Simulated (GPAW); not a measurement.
Runs of GPAW 26.7.0 on SrFeO3. Symmetry: Pm-3m, No. 221, cubic system. Conventional cell: a = 3.829 Å, b = 3.829 Å, c = 3.829 Å, α = 90.00°, β = 90.00°, γ = 90.00°. Around Sr (site symmetry m-3m) lie 12 O at 2.71 Å. Fe (site symmetry m-3m) has 6 O at 1.91 Å as nearest neighbours. O (site symmetry 4/mmm) is surrounded by 2 Fe at 1.91 Å. The cell is a database's computed one.

```csv
task,level,potentials or basis,U,cell,k mesh,optimizer,fmax,max steps,convergence,band path,gap on the mesh (eV),pressure (GPa),moment (μB),relaxed volume (Å³/atom)
relaxation of cell and atoms,PBEsol+D3(BJ),"PAW data sets generated in the run's folder for this functional, pw",-,relaxed,5 × 5 × 5,BFGS,0.02 eV/Å,60,density=1e-05 forces=0.0001,-,none,0.0,3.09,10.74
band structure,PBEsol+U,"PAW data sets generated in the run's folder for this functional, pw",Fe d U = 3 eV,as given,6 × 6 × 6,-,-,-,-,"GXMGRX,MR",-,2.5,4.07,-
band structure,PBEsol+U,"PAW data sets generated in the run's folder for this functional, pw",Fe d U = 6 eV,as given,6 × 6 × 6,-,-,-,-,"GXMGRX,MR",-,6.6,(d),-
single point,PBEsol,"PAW data sets generated in the run's folder for this functional, pw",-,as given,5 × 5 × 5,-,-,-,-,-,none,(c),3.10,-
relaxation of cell and atoms,PBEsol,"PAW data sets generated in the run's folder for this functional, pw",-,relaxed,5 × 5 × 5,BFGS,0.02 eV/Å,60,density=1e-05 forces=0.0001,-,none,0.3,3.09,(a)
relaxation of cell and atoms,PBEsol+D3(BJ)+ATM,"PAW data sets generated in the run's folder for this functional, pw",-,relaxed,5 × 5 × 5,BFGS,0.02 eV/Å,60,density=1e-05 forces=0.0001,-,none,0.0,3.09,(b)
band structure,PBEsol+U,"PAW data sets generated in the run's folder for this functional, pw",Fe d U = 2 eV,as given,6 × 6 × 6,-,-,-,-,"GXMGRX,MR",-,1.3,4.01,-
```

Alike in all rows: spin collinear, ferromagnetic start; cutoff (eV) 800; smearing fermi-dirac 0.05 eV.

Problem. Estimate the missing entries.

Solution. (a) 10.90; (b) 10.77; (c) -4.7; (d) 4.16.

Caveats: a cell with one magnetic atom can't hold antiferromagnetic order, which such compounds often take; semilocal functionals often make such compounds metallic where correlation or magnetic order opens a gap, which also shifts bond lengths (some runs); each step starts from the last one's moments, so a moment once lost doesn't come back (some runs); the real-space grid changes only in steps as the cell moves (some runs); pairwise dispersion overbinds metals, which lowers pressure and volume (some runs).

A k mesh can miss the band edges, and the runs leave out spin-orbit coupling on Sr.

A gap of «none» marks a metal or a gap under the smearing width.

Cost: 7 timed runs behind this (inputs of 5 atoms) took 40 to 91 s of wall time each (median 64 s), on one thread of AMD EPYC 9R45 (Zen 5) or Arm Neoverse V2. Of these: PBEsol single point, 40 s; PBEsol cell relaxation, 49 s; PBEsol+D3(BJ) cell relaxation, 64 s; PBEsol+U band structure (3 runs), 86 to 91 s each. This isn't a like-for-like benchmark. The hosts were shared with other jobs, which can slow a run.
